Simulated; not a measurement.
**BeB2: the effect of target pressure**

BeB2:

```
B Be
1.0
     2.92969    0.00000    0.00000
    -1.46485    2.53719    0.00000
     0.00000    0.00000    2.87733
B Be
2 1
Cartesian
  1.4648 0.8457 1.4387
  0.0000 1.6915 1.4387
  0.0000 0.0000 0.0000
```

The cell comes from a database or a generator and needn't be the stable form of this composition.

Alike in all runs:

* Program: an electronic-structure code
* Task: relaxation of cell and atoms
* Functional: r2SCAN
* Potentials or basis: built-in PAW
* Cutoff: 500 eV (not typed: the program's choice for these potentials)
* k mesh: 10 × 10 × 9
* Occupations: fermi-dirac, width 0.05 eV
* Spin: no spin polarisation

Each run relaxes the cell or the atoms first.

| target pressure | relaxed volume (Å³/atom) |
| --- | --- |
| 0 GPa | 7.12 |
| 2 GPa | 7.04 |
| 5 GPa | ? |
| 10 GPa | 6.77 |
| 20 GPa | 6.46 |
| 30 GPa | 6.22 |

Problem. What does the run with target pressure 5 GPa give?

Solution. Relaxed volume 6.94 Å³/atom.

Worked out: In Murnaghan's law V^(-B') rises as a straight line in P. The other rows fit best with B' = 3.0, V0 = 7.12 Å³/atom and B0 = 179 GPa, which gives 6.93 Å³/atom at 5 GPa, against the run's 6.94.

Caveats: the plane-wave basis is chosen anew once the cell has moved, so the energies of steps on either side of that aren't comparable; the PAW data sets come from PBE, with cores solved anew for the run's functional, which leaves a small shift of forces and pressure.

Cost: 6 timed runs behind this (r2SCAN cell relaxation; inputs of 3 atoms) took 4.7 to 6.7 s of wall time each (median 5.8 s), on 2 threads of Arm Neoverse V2. Launch command: `dft run input.yaml --threads 2 --pin off --max-ram 5632MiB --backend cpu --events-out ev --progress --plain --runs-dir out`. The hosts were shared with other jobs. The program was a development build.
